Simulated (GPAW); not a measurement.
**TaRu in GPAW: convergence with plane-wave cutoff (eV)**

Input of the first run (plane-wave cutoff (eV) 200); the others differ in this setting and in those tied to it:

Contents of run.py:

```python
from ase.dft.bandgap import bandgap
from ase.io import read, write
from ase.units import GPa
from gpaw import GPAW, PW

atoms = read('TaRu.xyz')

calc = GPAW(mode=PW(200),
            xc='RPBE',
            kpts={'size': (6, 6, 4), 'gamma': True},
            occupations={'name': 'fermi-dirac', 'width': 0.05},
            nbands=28,
            convergence={'density': 1e-05, 'energy': 1e-05},
            maxiter=100,
            txt='gpaw.txt')
atoms.calc = calc
energy = atoms.get_potential_energy()
forces = atoms.get_forces()
stress = atoms.get_stress()
calc.write('gs.gpw')
write('result.traj', atoms)
print(f'Energy: {energy:.6f} eV')
print('Forces (eV/A):')
print(forces.round(4))
print('Stress (GPa):', (stress / GPa).round(3))
print('Fermi level:', round(calc.get_fermi_level(), 4), 'eV')
print(f'Gap: {bandgap(calc)[0]:.4f} eV, direct: {bandgap(calc, direct=True)[0]:.4f} eV')
```

Contents of TaRu.xyz:

```xyz
2
Lattice="1.6541220000 -2.3416130000 0.0000000000 1.6541220000 2.3416130000 0.0000000000 0.0000000000 0.0000000000 4.1624230000" Properties=species:S:1:pos:R:3 pbc="T T T"
Ta     1.6541220000      0.0000000000      2.0812115000
Ru     0.0000000000      0.0000000000      0.0000000000
```

Potentials or basis: the program's PAW data sets (release 1.2.1) made for this functional, pw.

Run with:

```console
$ OMP_NUM_THREADS=1 python run.py
```

The cell comes from a database or a generator and needn't be the stable form of this composition.

Hardware: 1 thread of Arm Neoverse V1, with other jobs on the host.

```tsv
plane-wave cutoff (eV)	energy less the tightest run, at zero smearing (meV/atom)	pressure (GPa)	SCF cycles	CPU time (s)	peak memory (GiB)
200	632.94	-2.47	11	8.8	0.13
250	408.88	-3.26	11	10	0.13
300	227.86	-2.12	10	12	0.13
350	108.58	0.08	11	14	0.14
400	47.94	1.93	11	14	0.14
500	9.03	3.52	11	18	0.15
600	1.77	3.88	11	27	0.17
800	0.07	3.98	11	31	0.19
1000	0.00	3.99	11	46	0.21
```

Against the tightest run, the energy stays within 1 meV/atom from 800 on; the pressure stays within 0.1 GPa from 800 on. The tightest run that finished is the yardstick and may itself not be fully converged.

Caveat, for the tightest run too: the k mesh is coarse (spacing up to 0.39 Å⁻¹), so the values aren't converged. Spin-orbit coupling is left out, which matters for the levels of Ta.
